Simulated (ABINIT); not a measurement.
# YN (Fm-3m) in ABINIT: settings compared

The runs below take YN through single point, with PBE, HSE06.

Program: ABINIT 10.8.3 (patched build). These are calculated values, not measurements. Logs are shortened: lines on timing, memory, paths and dates and some standing lists are left out, and cuts for length are marked. The log counts tension as positive stress, the text compression.

## Step 1: The structure

It takes space group Fm-3m (No. 225, cubic). The conventional cell has a = 4.877 Å, b = 4.877 Å, c = 4.877 Å, α = 90.00°, β = 90.00°, γ = 90.00°. Around Y (site symmetry m-3m) lie 6 N at 2.44 Å. N (site symmetry m-3m) is surrounded by 6 Y at 2.44 Å.

## Step 2: Single point, PBE

The input, run.abi:

```
pp_dirpath "./"
pseudos "Y.upf, N.upf"

acell 3.4485597718 3.4485597718 3.4485597718 Angstrom
rprim
     0.0000000000     0.7071067812     0.7071067812
     0.7071067812     0.0000000000     0.7071067812
     0.7071067812     0.7071067812     0.0000000000
ntypat 2
znucl 39 7
natom 2
typat 1 2
xcart
     0.0000000000     0.0000000000     0.0000000000
     2.4385000000     2.4385000000     2.4385000000 Angstrom

ecut 952.398519 eV

kptopt 1
ngkpt 6 6 6
nshiftk 1
shiftk 0.0 0.0 0.0

ixc 11

nband 10
occopt 1

nstep 100
tolvrs 1.0e-10
diemac 6.0

iomode 3
prtwf 0
prteig 0
prtebands 0
enunit 1
prtvol 2
prtden 1
prtvha 1
prtvclmb 1
prtpot 1
prtelf 1
```

Potentials or basis: PseudoDojo NC SR PBE v0.4.1 standard.

Launch:

```
mpirun --bind-to none -np 8 abinit run.abi > log 2>&1
```

run.abo:

```text
.Version 10.8.3 of ABINIT
 Symmetries : space group Fm -3 m (#225); Bravais cF (face-center cubic)
================================================================================
 Values of the parameters that define the memory need of the present run
     intxc =       0    ionmov =       0      iscf =       7    lmnmax =       6
     lnmax =       6     mgfft =      36  mpssoang =       3    mqgrid =    3001
     natom =       2  nloc_mem =       1    nspden =       1   nspinor =       1
    nsppol =       1      nsym =      48    n1xccc =    2501    ntypat =       2
    occopt =       1   xclevel =       2
       mpw =        1952          nfft =       46656          nkpt =          16
================================================================================
================================================================================

--------------------------------------------------------------------------------
------------- Echo of variables that govern the present computation ------------
--------------------------------------------------------------------------------
 -outvars: echo values of preprocessed input variables --------
            acell      6.5168334975E+00  6.5168334975E+00  6.5168334975E+00 Bohr
              amu      8.89058500E+01  1.40067400E+01
           diemac      6.00000000E+00
             ecut      3.50000000E+01 Hartree
           enunit           1
              ixc          11
         kptrlatt        6    0    0      0    6    0      0    0    6
          kptrlen      3.91010010E+01
            natom           2
            nband          10
            ngfft          36      36      36
             nkpt          16
            nstep         100
             nsym          48
           ntypat           2
        prtebands           0
           prteig           0
           prtelf           1
           prtpot           1
         prtvclmb           1
           prtvha           1
           prtvol           2
            prtwf           0
            rprim      0.0000000000E+00  7.0710678120E-01  7.0710678120E-01
                       7.0710678120E-01  0.0000000000E+00  7.0710678120E-01
                       7.0710678120E-01  7.0710678120E-01  0.0000000000E+00
          spgroup         225
           tolvrs      1.00000000E-10
            typat      1  2
           xangst      0.0000000000E+00  0.0000000000E+00  0.0000000000E+00
                       2.4385000000E+00  2.4385000000E+00  2.4385000000E+00
            xcart      0.0000000000E+00  0.0000000000E+00  0.0000000000E+00
                       4.6080971581E+00  4.6080971581E+00  4.6080971581E+00
             xred      0.0000000000E+00  0.0000000000E+00  0.0000000000E+00
                       5.0000000000E-01  5.0000000000E-01  5.0000000000E-01
            znucl       39.00000    7.00000

================================================================================

 chkinp: Checking input parameters for consistency.

================================================================================
== DATASET  1 ==================================================================

--- !DatasetInfo
iteration_state: {dtset: 1, }
dimensions: {natom: 2, nkpt: 16, mband: 10, nsppol: 1, nspinor: 1, nspden: 1, mpw: 1952, }
cutoff_energies: {ecut:  35.0, pawecutdg:  -1.0, }
electrons: {nelect:   1.60000000E+01, charge:   0.00000000E+00, occopt:   1.00000000E+00, tsmear:   1.00000000E-02, }
meta: {optdriver: 0, ionmov: 0, optcell: 0, iscf: 7, paral_kgb: 0, }
...

 Exchange-correlation functional for the present dataset will be:
  GGA: Perdew-Burke-Ernzerhof functional - ixc=11
  J.P.Perdew, K.Burke, M.Ernzerhof, PRL 77, 3865 (1996)

 Real(R)+Recip(G) space primitive vectors, cartesian coordinates (Bohr,Bohr^-1):
 R(1)=  0.0000000  4.6080972  4.6080972  G(1)= -0.1085047  0.1085047  0.1085047
 R(2)=  4.6080972  0.0000000  4.6080972  G(2)=  0.1085047 -0.1085047  0.1085047
 R(3)=  4.6080972  4.6080972  0.0000000  G(3)=  0.1085047  0.1085047 -0.1085047
 Unit cell volume ucvol=  1.9570183E+02 bohr^3
 Angles (23,13,12)=  6.00000000E+01  6.00000000E+01  6.00000000E+01 degrees

 getcut: wavevector=  0.0000  0.0000  0.0000  ngfft=  36  36  36
         ecut(hartree)=     35.000   => boxcut(ratio)=   2.07428

--- Pseudopotential description ------------------------------------------------
- pspini: atom type   1  psp file is ./Y.upf
12 -101130 2 -1 1766                          pspcod,pspxc,lmax,lloc,mmax
     nproj     2     2     2

- pspini: atom type   2  psp file is ./N.upf
12 -101130 1 -1 1058                          pspcod,pspxc,lmax,lloc,mmax
     nproj     2     2     0

   3.79442953E+02                                ecore*ucvol(ha*bohr**3)
--------------------------------------------------------------------------------

================================================================================

--- !BeginCycle
iteration_state: {dtset: 1, }
solver: {iscf: 7, nstep: 100, nline: 4, wfoptalg: 0, }
tolerances: {tolvrs: 1.00E-10, }
...

     iter   Etot(hartree)      deltaE(h)  residm     vres2
 ETOT  1  -51.066020324778    -5.107E+01 8.811E-02 9.604E+02
 ETOT  2  -50.554115416790     5.119E-01 3.119E-02 3.095E+03
 ETOT  3  -51.292091726046    -7.380E-01 3.833E-02 1.930E+01
 ETOT  4  -51.297463323313    -5.372E-03 6.097E-03 3.478E+00
[... 56 lines left out ...]
...

 Integrated electronic density in atomic spheres:
 ------------------------------------------------
 Atom  Sphere_radius  Integrated_density
    1        2.00000          7.52356052
    2        2.00000          5.04369500
================================================================================

 ----iterations are completed or convergence reached----

 Mean square residual over all n,k,spin=   26.113E-07; max=  27.637E-05
   0.0000  0.0000  0.0000    1  2.28562E-12 kpt; spin; max resid(k); each band:
  4.97E-17 1.36E-16 1.35E-16 1.35E-16 4.89E-16 1.73E-14 2.11E-14 2.97E-14
  1.90E-13 2.29E-12
   0.1667  0.0000  0.0000    1  3.52943E-06 kpt; spin; max resid(k); each band:
  4.00E-17 8.19E-16 8.33E-17 8.54E-17 2.08E-15 7.61E-15 1.28E-15 3.52E-15
  3.53E-06 2.68E-12
   0.3333  0.0000  0.0000    1  4.22366E-08 kpt; spin; max resid(k); each band:
  1.70E-17 1.65E-15 2.40E-17 2.67E-17 2.72E-15 5.16E-15 6.50E-15 5.53E-15
  4.22E-08 7.53E-13
   0.5000  0.0000  0.0000    1  2.76366E-04 kpt; spin; max resid(k); each band:
  1.11E-17 1.91E-15 1.65E-18 1.40E-18 2.15E-15 8.59E-15 5.72E-15 4.98E-15
  2.76E-04 8.68E-07
   0.1667  0.1667  0.0000    1  7.52952E-07 kpt; spin; max resid(k); each band:
  3.68E-17 6.87E-16 1.58E-16 1.47E-16 1.24E-15 4.67E-15 2.33E-14 3.25E-15
  9.74E-15 7.53E-07
   0.3333  0.1667  0.0000    1  1.04130E-06 kpt; spin; max resid(k); each band:
  2.02E-17 1.22E-15 1.16E-16 8.77E-17 2.00E-15 3.40E-15 4.95E-15 3.44E-15
[... 16 lines left out ...]
  -0.3333  0.3333  0.0000    1  7.52821E-05 kpt; spin; max resid(k); each band:
  3.70E-18 1.19E-15 3.25E-16 6.78E-17 1.59E-15 4.73E-15 2.02E-15 8.73E-15
  3.46E-13 7.53E-05
   0.5000  0.5000  0.0000    1  1.77232E-06 kpt; spin; max resid(k); each band:
  6.02E-18 3.27E-16 2.31E-16 2.31E-16 5.03E-16 1.96E-15 9.42E-16 9.67E-16
  5.96E-17 1.77E-06
   0.5000  0.3333  0.1667    1  3.83631E-06 kpt; spin; max resid(k); each band:
  1.35E-17 1.18E-15 2.32E-16 1.25E-16 2.93E-15 5.38E-15 2.07E-15 5.97E-15
  1.38E-13 3.84E-06
  -0.3333  0.3333  0.1667    1  3.01664E-13 kpt; spin; max resid(k); each band:
  3.79E-18 1.12E-15 2.21E-16 2.37E-16 1.68E-15 4.75E-15 5.44E-15 2.91E-15
  9.77E-14 3.02E-13
  -0.3333  0.5000  0.1667    1  3.67576E-10 kpt; spin; max resid(k); each band:
  3.07E-18 3.42E-16 2.69E-16 6.79E-16 1.04E-15 4.43E-16 6.29E-15 6.69E-15
  1.39E-14 3.68E-10
 reduced coordinates (array xred) for    2 atoms
       0.000000000000      0.000000000000      0.000000000000
       0.500000000000      0.500000000000      0.500000000000
 rms dE/dt=  0.0000E+00; max dE/dt=  0.0000E+00; dE/dt below (all hartree)
    1       0.000000000000      0.000000000000      0.000000000000
    2       0.000000000000      0.000000000000      0.000000000000

 cartesian coordinates (angstrom) at end:
    1      0.00000000000000     0.00000000000000     0.00000000000000
    2      2.43850000001330     2.43850000001330     2.43850000001330

 cartesian forces (hartree/bohr) at end:
    1     -0.00000000000000    -0.00000000000000    -0.00000000000000
    2     -0.00000000000000    -0.00000000000000    -0.00000000000000
 frms,max,avg= 0.0000000E+00 0.0000000E+00   0.000E+00  0.000E+00  0.000E+00 h/b

 cartesian forces (eV/Angstrom) at end:
    1     -0.00000000000000    -0.00000000000000    -0.00000000000000
    2     -0.00000000000000    -0.00000000000000    -0.00000000000000
 frms,max,avg= 0.0000000E+00 0.0000000E+00   0.000E+00  0.000E+00  0.000E+00 e/A
 length scales=  6.516833497525  6.516833497525  6.516833497525 bohr
              =  3.448559771800  3.448559771800  3.448559771800 angstroms
 Fermi (or HOMO) energy (eV) =   9.01038   Average Vxc (eV)= -11.47210
 Eigenvalues (   eV  ) for nkpt=  16  k points:
 kpt#   1, nband= 10, wtk=  0.00463, kpt=  0.0000  0.0000  0.0000 (reduced coord)
 -31.79600  -11.44221  -11.44221  -11.44221   -3.88945    9.01038    9.01038    9.01038
  12.15056   12.15056
 kpt#   2, nband= 10, wtk=  0.03704, kpt=  0.1667  0.0000  0.0000 (reduced coord)
 -31.76548  -11.76490  -11.46379  -11.46379   -3.43660    7.59282    8.20921    8.20921
  12.35700   12.79888
 kpt#   3, nband= 10, wtk=  0.03704, kpt=  0.3333  0.0000  0.0000 (reduced coord)
 -31.70369  -12.33590  -11.50629  -11.50629   -2.56072    5.70526    7.14344    7.14344
  13.29506   14.33310
 kpt#   4, nband= 10, wtk=  0.01852, kpt=  0.5000  0.0000  0.0000 (reduced coord)
 -31.67240  -12.59392  -11.52723  -11.52723   -2.11506    4.91356    6.73318    6.73318
  14.75545   15.40879
 kpt#   5, nband= 10, wtk=  0.02778, kpt=  0.1667  0.1667  0.0000 (reduced coord)
 -31.75544  -11.74247  -11.52667  -11.52667   -3.39064    6.97963    8.62770    8.62770
  11.10715   13.64971
 kpt#   6, nband= 10, wtk=  0.11111, kpt=  0.3333  0.1667  0.0000 (reduced coord)
 -31.70427  -12.14541  -11.58978  -11.58586   -2.90456    6.15418    7.62177    7.94543
[... 16 lines left out ...]
 kpt#  12, nband= 10, wtk=  0.05556, kpt= -0.3333  0.3333  0.0000 (reduced coord)
 -31.64270  -12.19162  -12.06256  -11.63407   -2.77505    6.23674    7.30468    7.39838
  12.62600   14.62633
 kpt#  13, nband= 10, wtk=  0.01389, kpt=  0.5000  0.5000  0.0000 (reduced coord)
 -31.63342  -12.30955  -11.77528  -11.77528   -3.47978    7.51247    8.62193    8.62193
   9.17475   15.90593
 kpt#  14, nband= 10, wtk=  0.11111, kpt=  0.5000  0.3333  0.1667 (reduced coord)
 -31.66332  -12.24795  -11.81890  -11.63190   -2.81537    6.21407    7.29421    7.68073
  11.77609   15.06302
 kpt#  15, nband= 10, wtk=  0.11111, kpt= -0.3333  0.3333  0.1667 (reduced coord)
 -31.64270  -12.26568  -11.92374  -11.69965   -2.77333    6.27840    7.30919    7.32765
  13.21800   13.41869
 kpt#  16, nband= 10, wtk=  0.05556, kpt= -0.3333  0.5000  0.1667 (reduced coord)
 -31.63291  -12.18073  -11.91378  -11.84165   -3.10866    7.23680    7.43832    7.65334
  11.41548   14.70344
 Total charge density [el/Bohr^3]
)     Maximum=    5.1615E-01  at reduced coord.    0.4722    0.5278    0.5833
)Next maximum=    5.1615E-01  at reduced coord.    0.4167    0.5278    0.5833
)     Minimum=    3.4589E-03  at reduced coord.    0.0000    0.0000    0.0000
)Next minimum=    9.5024E-03  at reduced coord.    0.2500    0.2500    0.2500
   Integrated=    1.6000E+01

--- !EnergyTerms
iteration_state     : {dtset: 1, }
comment             : Components of total free energy in Hartree
kinetic             :  1.85944683790056E+01
hartree             :  6.26855188559074E+00
xc                  : -1.10941868777562E+01
Ewald energy        : -4.28192187080321E+01
psp_core            :  1.93888305271531E+00
local_psp           : -2.75574742121427E+01
non_local_psp       :  3.37099224289685E+00
total_energy        : -5.12979842377224E+01
total_energy_eV     : -1.39588926273291E+03
band_energy         : -3.58228291044784E+00
...

 Cartesian components of stress tensor (hartree/bohr^3)
  sigma(1 1)= -8.73547007E-05  sigma(3 2)=  0.00000000E+00
  sigma(2 2)= -8.73547007E-05  sigma(3 1)=  0.00000000E+00
  sigma(3 3)= -8.73547007E-05  sigma(2 1)=  0.00000000E+00

-Cartesian components of stress tensor (GPa)         [Pressure=  2.5701E+00 GPa]
- sigma(1 1)= -2.57006403E+00  sigma(3 2)=  0.00000000E+00
- sigma(2 2)= -2.57006403E+00  sigma(3 1)=  0.00000000E+00
- sigma(3 3)= -2.57006403E+00  sigma(2 1)=  0.00000000E+00

== END DATASET(S) ==============================================================
================================================================================

 -outvars: echo values of variables after computation  --------
            acell      6.5168334975E+00  6.5168334975E+00  6.5168334975E+00 Bohr
           etotal     -5.1297984238E+01
            fcart     -0.0000000000E+00 -0.0000000000E+00 -0.0000000000E+00
                      -0.0000000000E+00 -0.0000000000E+00 -0.0000000000E+00
            rprim      0.0000000000E+00  7.0710678120E-01  7.0710678120E-01
                       7.0710678120E-01  0.0000000000E+00  7.0710678120E-01
                       7.0710678120E-01  7.0710678120E-01  0.0000000000E+00
           strten     -8.7354700744E-05 -8.7354700744E-05 -8.7354700744E-05
                       0.0000000000E+00  0.0000000000E+00  0.0000000000E+00
           xangst      0.0000000000E+00  0.0000000000E+00  0.0000000000E+00
                       2.4385000000E+00  2.4385000000E+00  2.4385000000E+00
             xred      0.0000000000E+00  0.0000000000E+00  0.0000000000E+00
                       5.0000000000E-01  5.0000000000E-01  5.0000000000E-01
 Calculation completed.
```

Run time: 2.7 s. Hardware: 8 MPI ranks of Arm Neoverse V2, shared host; peak memory 0.48 GiB.

What came out:

```yaml
Free_energy: -1395.8893 eV
Pressure: 2.6 GPa
Band_gap_on_the_k_mesh: 0.16 eV, indirect (least direct gap 0.55 eV)
Valence_electrons_inside_the_program's_atomic_spheres: Y 7.52; N 5.04
```

A k mesh can miss the band edges.

## Step 3: Single point, HSE06

Edit run.abi of step 2 so:

```diff
@@ -23,3 +23,3 @@
 
-ixc 11
+ixc -428
 
@@ -28,5 +28,5 @@
 
-nstep 100
-tolvrs 1.0e-10
+nstep 60
 diemac 6.0
+toldfe 1.0e-7
```

Potentials or basis: PseudoDojo NC SR PBE v0.4.1 standard.

Launch:

```
mpirun --bind-to none -np 8 abinit run.abi > log 2>&1
```

Run time: 27 min. Hardware: 8 MPI ranks of Arm Neoverse V2, shared host; peak memory 1.1 GiB.

The run converged. Its results:

- Free energy: -1395.5961 eV
- Pressure: 0.9 GPa
- Band gap on the k mesh: 1.06 eV, indirect (least direct gap 1.51 eV)
- Valence electrons inside the program's atomic spheres: Y 7.49; N 5.09

Levels at points of the mesh, in eV from the valence-band top:
| k point | band 5 | band 6 | band 7 | band 8 | band 9 | band 10 |
| --- | --- | --- | --- | --- | --- | --- |
| (0.00, 0.00, 0.00) | -14.42 | 0.00 | 0.00 | 0.00 | 4.29 | 4.29 |
| (0.50, 0.00, 0.00) | -12.43 | -4.50 | -2.49 | -2.49 | 7.15 | 7.86 |
| (0.50, 0.50, 0.00) | -13.97 | -1.76 | -0.46 | -0.46 | 1.06 | 8.22 |

Caveat: Libxc's HSE differs a little from that of other programs; the potentials were made for another functional, which shifts forces and pressure.
